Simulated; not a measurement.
**GaNi, one cell by several methods**

```
Ga Ni
1.0
     2.88600    0.00000    0.00000
     0.00000    2.88600    0.00000
     0.00000    0.00000    2.88600
Ga Ni
1 1
Direct
  0.00000 0.00000 0.00000
  0.50000 0.50000 0.50000
```

Atoms are numbered in the order listed.

The cell comes from COD entry 1523760, which wasn't checked; take it as a given geometry.

All numbers are computed: DFT, PBE, PAW with the program's default frozen-core files, fully relativistic files with spin-orbit coupling; DFT, PBE, all-electron LAPW, Dirac equation with spin-orbit coupling.

For PAW: a Γ-centred 14×14×14 k mesh, Fermi–Dirac smearing of 0.08 eV, cutoff 420 eV, spin-polarised from start moments Ni2 1.5 μB, magnetisation along z, ending with a spin moment of 0.00 μB in the cell. LAPW targets a basis error of 0.25 meV/atom. The runs share mesh, smearing and spin set-up. Plane-wave (PAW) pressures include the program's estimate of the Pulay term.

Stress and pressure are positive in compression.

| method | moment of the cell (μB) | site moments (μB) | symmetry operations kept | pressure (GPa) |
| --- | --- | --- | --- | --- |
| PAW | 0.00 | – | 8 | 5.56 |
| LAPW | 0.00 | – | 8 | 5.61 |

Can the differences be read as the error of the PAW files?

Yes, as far as these numbers show: moments and symmetry agree, so the runs reached one state, and PAW's pressure is off by -0.05 GPa.

Of two timed runs behind this (inputs of 2 atoms), the shorter took 2.8 min of wall time and the longer 23 min, on one thread of Arm Neoverse V1. Launch command: `dft run input.yaml --threads 1 --pin off --max-ram 3072MiB --backend cpu --events-out ev --progress --plain --runs-dir out`. The hosts were shared with other jobs. The program was a development build.
